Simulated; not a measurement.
# CsAuF4: lattice vibrations and screening, part 2 of 4

Aim: for CsAuF4, relax the cell, tighten the relaxation for response calculations, compute the phonons at Γ and, if it has a gap, its response to an electric field and read the electric field gradients at the nuclei.

DFT PBEsol, scalar-relativistic, plane waves, PAW. The steps go on from the part before.

## (3) Relaxing cell and atoms

input.yaml

```yaml
crystal:
  lattice:
    - [-2.668656592, 3.3188869471, 6.3385217871]
    - [2.668656592, -3.3188869471, 6.3385217871]
    - [2.668656592, 3.3188869471, -6.3385217871]
  atoms:
    - { symbol: Cs, position: [0.21660112, 0.71660112, 0.5] }
    - { symbol: Cs, position: [0.78339888, 0.28339888, 0.5] }
    - { symbol: Au, position: [0.5, 0.5, 0.0] }
    - { symbol: Au, position: [0.0, 0.0, 0.0] }
    - { symbol: F, position: [0.20820928, 0.5, 0.70820928] }
    - { symbol: F, position: [0.34675471, 0.34675471, 0.0] }
    - { symbol: F, position: [0.68709234, 0.8893464, 0.79774594] }
    - { symbol: F, position: [0.90839953, 0.1106536, 0.79774594] }
    - { symbol: F, position: [0.79179072, 0.5, 0.29179072] }
    - { symbol: F, position: [0.09160047, 0.8893464, 0.20225407] }
    - { symbol: F, position: [0.65324529, 0.65324529, 0.0] }
    - { symbol: F, position: [0.31290766, 0.1106536, 0.20225407] }
basis:
  ecutwfc: 420
kpoints:
  mp_grid: { grid: [8, 8, 8] }
hamiltonian:
  xc: pbesol
scf:
  occupations: { method: gaussian, width: 0.02 }
output:
  forces: true
  stress: true
  eigenvalues: true
relax:
  adjacent_minimum: "off"
  f_tol: 0.005
  max_steps: 80
  cell: { stress_tol: 0.05 }
```

Command:

```sh
> dft run input.yaml --threads 4 --pin off --max-ram 12288MiB --backend cpu --events-out ev --progress --plain --runs-dir out
```

Standard output:

```text
Warning: RAYON_NUM_THREADS=4 ignored (pool sized by the plan → 4); use --threads N
Engine: dft, aarch64-unknown-linux-gnu
Pseudopotentials: kind: paw
Pseudopotential: Cs, paw, valence charge 9, recommended cutoff 420 eV (normal), Cs.paw
Pseudopotential: Au, paw, valence charge 19, recommended cutoff 420 eV (normal), Au.paw
Pseudopotential: F, paw, valence charge 7, recommended cutoff 420 eV (normal), F.paw
Functional definition: PBEsol
  exchange = pbesol_x
  correlation = pbesol_c
Crystal: 12 atoms, lattice volume = 224.560 Å³
Basis set: ecut = 420 eV, 4351 PW (Γ), exchange–correlation on 108×108×108 points (8 copies of the dense FFT grid, shifted against one another)
Bands: 68, of which v1, the nominal top of the filled ones, is band 56 counted from 1 (55 counted from 0)
Symmetry: 8 space group operations
Space group: Immm (ITA 71), of the structure as read, at distance tolerance 6.1e-5 Å
k-points: 95 of 512
Non-local potential: Cs, projectors of the file, l = 0: 3, l = 1: 2, l = 2: 2, l = 3: 2
Non-local potential: Au, projectors of the file, l = 0: 3, l = 1: 2, l = 2: 2, l = 3: 1
Non-local potential: F, projectors of the file, l = 0: 2, l = 1: 2, l = 2: 1
PAW form: soft (Blöchl's): semilocal exchange-correlation on the pseudo side does not see the compensation charge
PAW frozen core: Cs, regenerated for the run's functional, and the local potential with it (the file was generated under x = pbe(κ = 0.804, μ = 0.2195149727645171), c = pbe(β = 0.06672455060314922))
PAW frozen core: Au, regenerated for the run's functional, and the local potential with it (the file was generated under x = pbe(κ = 0.804, μ = 0.2195149727645171), c = pbe(β = 0.06672455060314922))
PAW frozen core: F, regenerated for the run's functional, and the local potential with it (the file was generated under x = pbe(κ = 0.804, μ = 0.2195149727645171), c = pbe(β = 0.06672455060314922))
PAW one-centre angular grid: Cs, 194 points (default); XC on 64 Gauss nodes
PAW one-centre angular grid: Au, 590 points (default); XC on 64 Gauss nodes
PAW one-centre angular grid: F, 110 points (default); XC on 64 Gauss nodes
Initial density: superposition of atomic densities (neutral atoms: chi_scale 0, normalization atom), corrected by the library's trained network
Initial wavefunctions: pseudopotential atomic-orbital guess
Functional: x = pbesol(κ = 0.804, μ = 0.12345679012345678), c = pbesol(β = 0.046)
SCF iter   1: F=—  HF=-43588.331709 eV  |F-HF|=—  |Δ(HF+E_count)|=         —  Δρ=1.19e-2  dr2=1.95e-1  ethr=1.77e-3  ⟨swp⟩=6.2  Hψ=25146  notcnv=0  defer=48
preconditioner: auto → Resta (q_TF=auto, 2.430 Å⁻¹)  ε∞=4.0  [insulator: Δε(μ)=2.323 eV  Ē_g=14.040 eV  σ=0.020 eV  W_gap=1.00  n_scr=48 (ndim 8)  ℏωp=24.3 eV  f_vac=0.127  D(μ)=0.00/eV (n_scr^D=0)  ε∞_Penn≈4.0]
SCF iter   2: F=—  HF=-43588.284814 eV  |F-HF|=—  |Δ(HF+E_count)|=   4.69e-2  Δρ=2.70e-3  dr2=1.15e-2  ethr=1.74e-4  ⟨swp⟩=2.4  Hψ=12382  notcnv=0  defer=695
SCF iter   3: F=—  HF=-43588.283694 eV  |F-HF|=—  |Δ(HF+E_count)|=   1.12e-3  Δρ=1.01e-3  dr2=1.47e-3  ethr=1.03e-5  ⟨swp⟩=2.2  Hψ=9699  notcnv=0  defer=695
SCF iter   4: F=—  HF=-43588.284178 eV  |F-HF|=—  |Δ(HF+E_count)|=   4.84e-4  Δρ=3.82e-4  dr2=2.57e-4  ethr=1.31e-6  ⟨swp⟩=2.1  Hψ=10210  notcnv=0  defer=695
SCF iter   5: F=—  HF=-43588.284339 eV  |F-HF|=—  |Δ(HF+E_count)|=   1.61e-4  Δρ=6.87e-5  dr2=1.27e-5  ethr=2.29e-7  ⟨swp⟩=2.0  Hψ=8997  notcnv=0  defer=695
SCF iter   6: F=—  HF=-43588.284362 eV  |F-HF|=—  |Δ(HF+E_count)|=   2.32e-5  Δρ=6.73e-5  dr2=6.71e-6  ethr=1.13e-8  ⟨swp⟩=2.0  Hψ=10303  notcnv=0  defer=695
SCF iter   7: F=—  HF=-43588.284361 eV  |F-HF|=—  |Δ(HF+E_count)|=   8.40e-7  Δρ=8.40e-6  dr2=1.97e-7  ethr=5.99e-9  ⟨swp⟩=2.2  Hψ=10069  notcnv=0  defer=695
SCF iter   8: F=-43588.284361 eV  HF=-43588.284361 eV  |F-HF|=1.58e-8  |Δ(HF+E_count)|=   2.51e-7  Δρ=3.39e-6  dr2=2.47e-8  ethr=8.93e-11  ⟨swp⟩=10.3  Hψ=29204  notcnv=0
SCF 1 converged in 8 iterations: F = -43588.284361 eV  dr2 = 2.47e-8
relax step   1: F+E_penalty+E_count = -43588.28436111 eV  Δ(F+E_penalty+E_count) = +0.000e0 eV  max|allowed force component| = 2.186e-1 eV/Å  Δτ_max = 0.0000 Å  P = -0.554 GPa  Ω = 224.560 Å³  (8 SCF iters, dr2 threshold 1.00e-7 eV, accepted)
Crystal: 12 atoms, lattice volume = 226.873 Å³
Basis set: ecut = 420 eV, 4435 PW (Γ), exchange–correlation on 108×108×108 points (8 copies of the dense FFT grid, shifted against one another)
Initial density: handed on by an earlier stage of this run
Initial wavefunctions: those handed on with the density
iter 1 solved again at ethr=1.78e-5 eV; its pass at ethr=3.10e-3 eV (dr2=1.99e-2 eV) is discarded
SCF iter   1: F=—  HF=-43588.299128 eV  |F-HF|=—  |Δ(HF+E_count)|=         —  Δρ=5.66e-3  dr2=2.03e-2  ethr=1.78e-5  ⟨swp⟩=2.7  Hψ=32630  notcnv=0
preconditioner: auto → Resta (q_TF=auto, 2.425 Å⁻¹)  ε∞=3.9  [insulator: Δε(μ)=2.498 eV  Ē_g=14.154 eV  σ=0.020 eV  W_gap=1.00  n_scr=48 (ndim 8)  ℏωp=24.2 eV  f_vac=0.127  D(μ)=0.00/eV (n_scr^D=0)  ε∞_Penn≈3.9]
SCF iter   2: F=—  HF=-43588.294425 eV  |F-HF|=—  |Δ(HF+E_count)|=   4.70e-3  Δρ=2.63e-3  dr2=4.24e-3  ethr=1.78e-5  ⟨swp⟩=2.1  Hψ=9627  notcnv=0
SCF iter   3: F=—  HF=-43588.293734 eV  |F-HF|=—  |Δ(HF+E_count)|=   6.91e-4  Δρ=7.65e-4  dr2=8.50e-4  ethr=3.79e-6  ⟨swp⟩=2.0  Hψ=10562  notcnv=0
SCF iter   4: F=—  HF=-43588.293552 eV  |F-HF|=—  |Δ(HF+E_count)|=   1.82e-4  Δρ=1.89e-4  dr2=9.17e-5  ethr=7.59e-7  ⟨swp⟩=2.0  Hψ=10753  notcnv=0
SCF iter   5: F=—  HF=-43588.293534 eV  |F-HF|=—  |Δ(HF+E_count)|=   1.77e-5  Δρ=6.33e-5  dr2=1.49e-5  ethr=8.19e-8  ⟨swp⟩=2.2  Hψ=8842  notcnv=0
SCF iter   6: F=—  HF=-43588.293533 eV  |F-HF|=—  |Δ(HF+E_count)|=   8.96e-7  Δρ=4.10e-5  dr2=3.17e-6  ethr=1.33e-8  ⟨swp⟩=2.4  Hψ=10956  notcnv=0
SCF iter   7: F=-43588.293533 eV  HF=-43588.293534 eV  |F-HF|=2.74e-7  |Δ(HF+E_count)|=   2.10e-7  Δρ=2.19e-5  dr2=7.13e-7  ethr=1.07e-9  ⟨swp⟩=6.5  Hψ=27364  notcnv=0
SCF 2 converged in 7 iterations: F = -43588.293533 eV  dr2 = 7.13e-7
relax step   2: F+E_penalty+E_count = -43588.29353327 eV  Δ(F+E_penalty+E_count) = -9.172e-3 eV  max|allowed force component| = 6.181e-2 eV/Å  Δτ_max = 0.0242 Å  P = -0.194 GPa  Ω = 226.873 Å³  energy of the carried Pulay correction = -7.048e-3 eV  (7 SCF iters, dr2 threshold 1.20e-6 eV, accepted)
Crystal: 12 atoms, lattice volume = 227.011 Å³
Basis set: ecut = 420 eV, 4443 PW (Γ), exchange–correlation on 108×108×108 points (8 copies of the dense FFT grid, shifted against one another)
iter 1 solved again at ethr=2.50e-6 eV; its pass at ethr=3.10e-3 eV (dr2=2.80e-3 eV) is discarded
SCF iter   1: F=—  HF=-43588.294908 eV  |F-HF|=—  |Δ(HF+E_count)|=         —  Δρ=1.17e-3  dr2=2.79e-3  ethr=2.50e-6  ⟨swp⟩=3.1  Hψ=26994  notcnv=0
preconditioner: auto → Resta (q_TF=auto, 2.425 Å⁻¹)  ε∞=3.9  [insulator: Δε(μ)=2.520 eV  Ē_g=14.150 eV  σ=0.020 eV  W_gap=1.00  n_scr=48 (ndim 8)  ℏωp=24.1 eV  f_vac=0.127  D(μ)=0.00/eV (n_scr^D=0)  ε∞_Penn≈3.9]
SCF iter   2: F=—  HF=-43588.294236 eV  |F-HF|=—  |Δ(HF+E_count)|=   6.72e-4  Δρ=5.29e-4  dr2=5.81e-4  ethr=2.49e-6  ⟨swp⟩=2.0  Hψ=9728  notcnv=0
SCF iter   3: F=—  HF=-43588.294081 eV  |F-HF|=—  |Δ(HF+E_count)|=   1.56e-4  Δρ=2.43e-4  dr2=1.46e-4  ethr=5.19e-7  ⟨swp⟩=2.0  Hψ=9969  notcnv=0
SCF iter   4: F=—  HF=-43588.294037 eV  |F-HF|=—  |Δ(HF+E_count)|=   4.36e-5  Δρ=5.26e-5  dr2=7.30e-6  ethr=1.30e-7  ⟨swp⟩=2.0  Hψ=9777  notcnv=0
SCF iter   5: F=—  HF=-43588.294039 eV  |F-HF|=—  |Δ(HF+E_count)|=   1.64e-6  Δρ=2.02e-5  dr2=8.58e-7  ethr=6.52e-9  ⟨swp⟩=2.6  Hψ=9411  notcnv=0
SCF iter   6: F=-43588.294039 eV  HF=-43588.294039 eV  |F-HF|=3.09e-8  |Δ(HF+E_count)|=   3.35e-7  Δρ=9.26e-6  dr2=1.43e-7  ethr=3.55e-10  ⟨swp⟩=6.4  Hψ=27248  notcnv=0
SCF 3 converged in 6 iterations: F = -43588.294039 eV  dr2 = 1.43e-7
relax step   3: F+E_penalty+E_count = -43588.29403920 eV  Δ(F+E_penalty+E_count) = -5.059e-4 eV  max|allowed force component| = 1.933e-2 eV/Å  Δτ_max = 0.0159 Å  P = +0.044 GPa  Ω = 227.011 Å³  energy of the carried Pulay correction = -7.468e-3 eV  (6 SCF iters, dr2 threshold 3.98e-7 eV, accepted)
[... 10 lines left out ...]
relax step   4: F+E_penalty+E_count = -43588.29442051 eV  Δ(F+E_penalty+E_count) = -3.813e-4 eV  max|allowed force component| = 2.412e-3 eV/Å  Δτ_max = 0.0054 Å  P = +0.013 GPa  Ω = 226.922 Å³  energy of the carried Pulay correction = -7.199e-3 eV  (6 SCF iters, dr2 threshold 2.34e-8 eV, accepted)
[... 10 lines left out ...]
relax step   5: F+E_penalty+E_count = -43588.30588136 eV  Δ(F+E_penalty+E_count) = -1.146e-2 eV  max|allowed force component| = 2.843e-3 eV/Å  Δτ_max = 0.0000 Å  P = +0.104 GPa  Ω = 226.922 Å³  stress off target by 2.54e-1 GPa  SCF on the basis re-selected at this cell (its energy is not comparable with the rows above)  (6 SCF iters)
[... 13 lines left out ...]
relax step   6: F+E_penalty+E_count = -43588.30156150 eV  Δ(F+E_penalty+E_count) = +4.320e-3 eV  max|allowed force component| = 9.711e-3 eV/Å  Δτ_max = 0.0048 Å  P = -0.014 GPa  Ω = 228.707 Å³  energy of the carried Pulay correction = -6.133e-3 eV  (7 SCF iters, dr2 threshold 1.61e-7 eV, accepted)
[... 10 lines left out ...]
relax step   7: F+E_penalty+E_count = -43588.30140744 eV  Δ(F+E_penalty+E_count) = +1.541e-4 eV  max|allowed force component| = 1.152e-3 eV/Å  Δτ_max = 0.0024 Å  P = -0.002 GPa  Ω = 228.758 Å³  energy of the carried Pulay correction = -6.338e-3 eV  (6 SCF iters, dr2 threshold 5.89e-9 eV, accepted)
[... 9 lines left out ...]
relax step   8: F+E_penalty+E_count = -43588.30818845 eV  Δ(F+E_penalty+E_count) = -6.781e-3 eV  max|allowed force component| = 1.197e-3 eV/Å  Δτ_max = 0.0000 Å  P = +0.019 GPa  Ω = 228.758 Å³  stress off target by 7.69e-2 GPa  SCF on the basis re-selected at this cell (its energy is not comparable with the rows above)  (6 SCF iters)
[... 11 lines left out ...]
relax step   9: F+E_penalty+E_count = -43588.30669021 eV  Δ(F+E_penalty+E_count) = +1.498e-3 eV  max|allowed force component| = 1.368e-3 eV/Å  Δτ_max = 0.0022 Å  P = +0.002 GPa  Ω = 229.247 Å³  energy of the carried Pulay correction = -1.696e-3 eV  (6 SCF iters, dr2 threshold 1.48e-8 eV, accepted)
iter 1 solved again at ethr=6.85e-7 eV; its pass at ethr=3.10e-3 eV (dr2=7.67e-4 eV) is discarded
SCF iter   1: F=—  HF=-43588.308402 eV  |F-HF|=—  |Δ(HF+E_count)|=         —  Δρ=6.60e-5  dr2=5.21e-7  ethr=6.85e-7  ⟨swp⟩=3.4  Hψ=43181  notcnv=0
eigensolver tolerance schedule: the retry pair's looser diagonalisation over-reported the residual by 1473.09 of it (diagonalisation noise at 0.48 of the residual, at the tolerance the schedule requests for it); recorded, not acted on — ethr = c·dr2/N_el stays at c = 1.0e-1
preconditioner: auto → Resta (q_TF=auto, 2.421 Å⁻¹)  ε∞=3.9  [insulator: Δε(μ)=2.568 eV  Ē_g=14.125 eV  σ=0.020 eV  W_gap=1.00  n_scr=48 (ndim 8)  ℏωp=24.0 eV  f_vac=0.131  D(μ)=0.00/eV (n_scr^D=0)  ε∞_Penn≈3.9]
SCF iter   2: F=—  HF=-43588.308533 eV  |F-HF|=—  |Δ(HF+E_count)|=   1.31e-4  Δρ=3.25e-5  dr2=1.38e-7  ethr=4.65e-10  ⟨swp⟩=2.2  Hψ=11043  notcnv=0
SCF iter   3: F=—  HF=-43588.308579 eV  |F-HF|=—  |Δ(HF+E_count)|=   4.59e-5  Δρ=8.66e-6  dr2=2.78e-8  ethr=1.23e-10  ⟨swp⟩=2.0  Hψ=10216  notcnv=0
SCF iter   4: F=—  HF=-43588.308581 eV  |F-HF|=—  |Δ(HF+E_count)|=   2.47e-6  Δρ=6.65e-7  dr2=1.31e-9  ethr=2.48e-11  ⟨swp⟩=2.3  Hψ=10913  notcnv=0
SCF iter   5: F=—  HF=-43588.308581 eV  |F-HF|=—  |Δ(HF+E_count)|=   4.07e-9  Δρ=3.20e-7  dr2=4.97e-10  ethr=1.17e-12  ⟨swp⟩=2.0  Hψ=9413  notcnv=0
SCF iter   6: F=-43588.308581 eV  HF=-43588.308581 eV  |F-HF|=2.91e-11  |Δ(HF+E_count)|=   2.60e-9  Δρ=1.16e-7  dr2=2.89e-11  ethr=1.00e-12  ⟨swp⟩=3.1  Hψ=25463  notcnv=0
SCF 10 converged in 6 iterations: F = -43588.308581 eV  dr2 = 2.89e-11
relax step  10: F+E_penalty+E_count = -43588.30858099 eV  Δ(F+E_penalty+E_count) = -1.891e-3 eV  max|allowed force component| = 1.454e-3 eV/Å  Δτ_max = 0.0000 Å  P = +0.007 GPa  Ω = 229.247 Å³  stress off target by 2.67e-2 GPa  SCF on the basis re-selected at this cell (its energy is not comparable with the rows above)  (6 SCF iters)
basis re-selected at this cell: Δ(F+E_penalty+E_count) = -1.891e-3 eV, ΔP = +0.005 GPa vs the last step (what re-selecting the basis moved, of the pressure what is left beyond the Pulay correction that the steps carried, after the strain that the cell walked since its last selection, with what the two solves' SCF thresholds leave and, on support functions, any second-order correction that the steps lacked; it is no measure of the basis error at this ecutwfc). This SCF's stress stands 2.67e-2 GPa from its target on what of the cell is left free (relax.cell.stress_tol is 5.00e-2 GPa) and its largest allowed force component is 1.45e-3 eV/Å (relax.f_tol is 5.00e-3 eV/Å): within both
SCF converged after 6 iterations
Free energy (F): -43588.308581 eV
Harris-Foulkes:  -43588.308581 eV  (|F-HF|=2.91e-11)
Internal energy: -43588.308581 eV  (E = F + TS)
E sigma→0 (E₀):  -43588.308581 eV
Fermi energy:    4.558083 eV
--- Per-component energies (eV) ---
  E_band       = -1366.501831
  E_kinetic    = 3125.964946
  E_local      = -13310.883562  (includes V_loc(G=0)·N_el)
  E_nonlocal   = 807.458056
  E_hartree    = 5451.324404
  E_xc         = -1421.512136
  E_vxc        = -1604.391762  (∫ρ·V_xc dr)
  E_paw        = -30641.152952  (= ΣΔE_a)
  E_vpaw       = -1287.316439  (= ΣTr[D̂ρ^β])
  E_aug_tail   = 0.017880  (compensation charges beyond the density's cutoff)
  E_ewald      = -7600.772035
  E_core_change = 1.246819  (= ΣΔE_core)
  E_smearing   = -0.000000  (= −TS)
  E_closure    = 0.000000  (closes the sum)
  Σ components = -43588.308581   (vs F -43588.308581, Δ=0.00e0)
--- Forces (eV/Å), atoms counted from 1 ---
  atom   1  Cs    -0.00000000     0.00000000     0.00015330
  atom   2  Cs     0.00000000     0.00000000    -0.00015330
  atom   3  Au    -0.00000000     0.00000000    -0.00000000
  atom   4  Au    -0.00000000     0.00000000    -0.00000000
  atom   5  F      0.00000000    -0.00145404     0.00000000
  atom   6  F     -0.00000000     0.00000000     0.00018250
  atom   7  F      0.00000000     0.00016995    -0.00034043
  atom   8  F     -0.00000000     0.00016995     0.00034043
  atom   9  F     -0.00000000     0.00145404    -0.00000000
  atom  10  F      0.00000000    -0.00016995    -0.00034043
  atom  11  F      0.00000000     0.00000000    -0.00018250
  atom  12  F     -0.00000000    -0.00016995     0.00034043
  max |Σ_I F_I| component: 3.25e-19 eV/Å
--- Stress (GPa, compression-positive) ---
        0.026717       0.000000       0.000000
        0.000000       0.005572       0.000000
        0.000000       0.000000      -0.011923
  P = ⅓ Tr σ = 0.0068 GPa (0.068 kbar)
--- Band table (eV; the first three rows and the last of 95) ---
  k-point 0: bands = ["-101.5226", "-101.5003", "-53.2269", "-53.2190", "-53.2180", "-53.1734", "-52.2049", "-52.1786", "-18.2612", "-18.0522", "-17.9280", "-17.8533", "-17.6990", "-17.6981", "-17.6707", "-17.5561", "-14.8137", "-14.7945", "-3.1722", "-3.1546", "-2.5200", "-2.3038", "-2.2037", "-2.0702", "-1.9003", "-1.6581", "-1.5926", "-1.5596", "-1.1396", "-1.0750", "-1.0166", "-0.4688", "-0.2755", "-0.0398", "0.0365", "0.0384", "0.1385", "0.1601", "0.2631", "1.0504", "1.2035", "1.2741", "1.3059", "1.5062", "1.5158", "1.5486", "1.6878", "1.8697", "1.9036", "2.0508", "2.8090", "2.9129", "2.9811", "3.0812", "3.1413", "3.1553", "5.8899", "6.0134", "8.3021", "11.1519", "11.3655", "11.5470", "11.6274", "11.7766", "12.0072", "12.1656", "12.7016", "13.3595"]
  k-point 1: bands = ["-101.5226", "-101.5003", "-53.2269", "-53.2190", "-53.2180", "-53.1734", "-52.2049", "-52.1786", "-18.2465", "-18.0604", "-17.9246", "-17.8548", "-17.6972", "-17.6967", "-17.6707", "-17.5685", "-14.8125", "-14.7982", "-3.1307", "-3.1257", "-2.5241", "-2.3287", "-2.1726", "-2.1528", "-1.7859", "-1.7343", "-1.5942", "-1.4672", "-1.1911", "-1.1548", "-0.9440", "-0.4592", "-0.3621", "-0.1564", "0.0137", "0.0769", "0.1243", "0.2168", "0.3701", "1.0906", "1.1932", "1.2428", "1.3083", "1.3911", "1.4675", "1.4995", "1.6990", "1.9011", "1.9262", "2.1499", "2.8279", "2.9059", "2.9736", "3.0522", "3.1430", "3.1501", "5.9214", "6.0108", "8.4882", "10.8010", "11.3520", "11.5507", "11.7265", "11.8978", "12.1013", "12.4587", "12.4939", "13.3909"]
  k-point 2: bands = ["-101.5226", "-101.5003", "-53.2269", "-53.2190", "-53.2180", "-53.1734", "-52.2049", "-52.1786", "-18.2085", "-18.0792", "-17.9147", "-17.8575", "-17.7003", "-17.6983", "-17.6663", "-17.5965", "-14.8097", "-14.8071", "-3.0849", "-3.0153", "-2.5229", "-2.3883", "-2.2529", "-2.0441", "-1.7971", "-1.6654", "-1.6085", "-1.3957", "-1.2871", "-1.2755", "-0.7576", "-0.5074", "-0.4063", "-0.3530", "-0.0146", "0.0414", "0.1492", "0.1855", "0.6356", "1.0230", "1.1741", "1.2002", "1.2698", "1.2890", "1.4654", "1.4676", "1.6975", "1.8945", "1.9941", "2.1493", "2.8840", "2.8899", "2.9570", "3.0497", "3.1357", "3.1611", "6.0047", "6.0050", "8.9832", "10.3485", "11.2558", "11.3416", "11.8135", "11.9950", "12.3815", "12.4077", "12.8460", "13.2016"]
  k-point 94: bands = ["-101.5226", "-101.5003", "-53.2269", "-53.2190", "-53.2180", "-53.1734", "-52.2049", "-52.1786", "-18.2188", "-18.0830", "-17.9199", "-17.8501", "-17.7575", "-17.7017", "-17.6380", "-17.5569", "-14.8142", "-14.7853", "-3.0724", "-2.9654", "-2.5007", "-2.3339", "-2.1765", "-2.1075", "-2.0072", "-1.9175", "-1.7526", "-1.6079", "-1.1175", "-1.0468", "-1.0076", "-0.7382", "-0.2000", "-0.1036", "0.0416", "0.2323", "0.2708", "0.3182", "0.4798", "1.1433", "1.2090", "1.2557", "1.3165", "1.3805", "1.4093", "1.6200", "1.7055", "1.8277", "1.8784", "2.0013", "2.8427", "2.8619", "2.9736", "3.0894", "3.1050", "3.1073", "5.8739", "5.9744", "9.3346", "10.4352", "10.5418", "11.3220", "11.4585", "12.2386", "12.5797", "12.6817", "13.0579", "13.0973"]
--- Relaxed structure (7 steps of the walk, 7 accepted, 3 SCFs on fresh bases) ---
  F+E_penalty+E_count = -43588.30858099 eV   max|allowed force component| = 1.454e-3 eV/Å   (the final SCF, on the basis selected at the relaxed cell)
  cell:  # Å, volume = 229.2474 Å³
    - [-2.7439097872995046, 3.3500136118136132, 6.234878831391819]
    - [2.7439097872995046, -3.3500136118136132, 6.234878831391819]
    - [2.7439097872995046, 3.3500136118136132, -6.234878831391819]
  atoms:
    - { symbol: Cs, position: [0.21676926953479733, 0.7167692695347974, 0.5] }
    - { symbol: Cs, position: [0.7832307304652028, 0.2832307304652028, 0.5] }
    - { symbol: Au, position: [0.5000000000000001, 0.5000000000000001, -5.2656016030473037e-17] }
    - { symbol: Au, position: [-5.816444157931697e-20, -2.2093918001152846e-20, -5.2656016030473037e-17] }
    - { symbol: F, position: [0.21231147509365036, 0.49999999999999994, 0.7123114750936503] }
    - { symbol: F, position: [0.34504343780988644, 0.34504343780988644, -5.2656016030473037e-17] }
    - { symbol: F, position: [0.6890623657118156, 0.8879584948187873, 0.8011038708930286] }
    - { symbol: F, position: [0.9131453760742415, 0.11204150518121309, 0.8011038708930286] }
    - { symbol: F, position: [0.7876885249063498, 0.5000000000000001, 0.28768852490634966] }
    - { symbol: F, position: [0.08685462392575871, 0.8879584948187871, 0.19889612910697152] }
    - { symbol: F, position: [0.6549565621901139, 0.6549565621901139, -5.2656016030473037e-17] }
    - { symbol: F, position: [0.3109376342881847, 0.11204150518121304, 0.19889612910697163] }
```

Run time: 3.3 min. Hardware: 4 threads of Arm Neoverse V2, shared host; peak memory 1.4 GiB.

Relaxation path:

```csv
step,energy from step 1 (eV/cell),largest force component (eV/Å),pressure (GPa),volume (Å³)
1,0.0000,0.2186,-0.55,224.56
2,-0.0092,0.0618,-0.19,226.87
3,-0.0097,0.0193,0.04,227.01
4,-0.0101,0.0024,0.01,226.92
5,-0.0215,0.0028,0.10,226.92
6,-0.0172,0.0097,-0.01,228.71
7,-0.0170,0.0012,0.00,228.76
8,-0.0238,0.0012,0.02,228.76
9,-0.0223,0.0014,0.00,229.25
10,-0.0242,0.0015,0.01,229.25
```

Step 1 is the start. Steps 5, 8, 10 each repeat the geometry before them on a plane-wave basis chosen anew, so the energy can jump there without any move. The walk judges its steps with a correction for the finite basis (Pulay term) that this column leaves out, so accepted steps can climb here and lower ones be refused.

Lengths and angles in the start's conventional setting:

|  | before | after | change |
| --- | --- | --- | --- |
| a (Å) | 5.337 | 5.488 | +2.8 % |
| b (Å) | 6.638 | 6.700 | +0.9 % |
| c (Å) | 12.677 | 12.470 | -1.6 % |
| volume (Å³/atom) | 18.71 | 19.10 | +2.1 % |
| shortest distance (Å) | 1.937 | 1.928 | -0.5 % |
| space group (0.01 Å) | Immm | Immm | same |

The run keeps the 8 symmetry operations of the start, so it could not have lowered the symmetry.

(Part 2 of 4 ends here.)
